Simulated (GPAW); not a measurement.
Crystal: MnNi3.

```xyz
4
Lattice="3.5930 0.0000 0.0000 0.0000 3.5930 0.0000 0.0000 0.0000 3.5930" Properties=species:S:1:pos:R:3 pbc="T T T"
Ni    1.7965    1.7965    0.0000
Ni    1.7965    0.0000    1.7965
Ni    0.0000    1.7965    1.7965
Mn    0.0000    0.0000    0.0000
```

Base run:

| Item | Value |
| --- | --- |
| Program | GPAW 26.7.0 |
| Functional | PBEsol |
| Potentials or basis | PAW data sets generated in the run's folder for this functional |
| Cutoff | 600 eV |
| Basis | pw |
| k mesh | 6 × 6 × 6 |
| Occupations | fermi-dirac, width 0.05 eV |
| Spin | collinear spin, ferromagnetic start |
| Starting moments | [1.0, 1.0, 1.0, 4.0] μB |
| Hubbard terms | Mn d U = 1 eV |

Its results: pressure -8.5 GPa; net moment 5.01 μB per cell; site moments Ni +0.52; Mn +3.47 μB.

Q: The run is repeated on the same cell with these changes: hubbard terms from Mn d U = 1 eV to Mn d U = 4 eV. What comes out?

A: Pressure -0.7 GPa; net moment 5.66 μB per cell; site moments Ni +0.54; Mn +4.04 μB.

Caveats: the stock nickel data set gives pressures a few GPa off other programs; the U is typed as a test and isn't derived for this compound.

Cost: two timed runs behind this (PBEsol+U band structure; inputs of 4 atoms) took 2.1 min of wall time each, on one thread of Intel Xeon 6975P-C (Granite Rapids). The hosts were shared with other jobs.
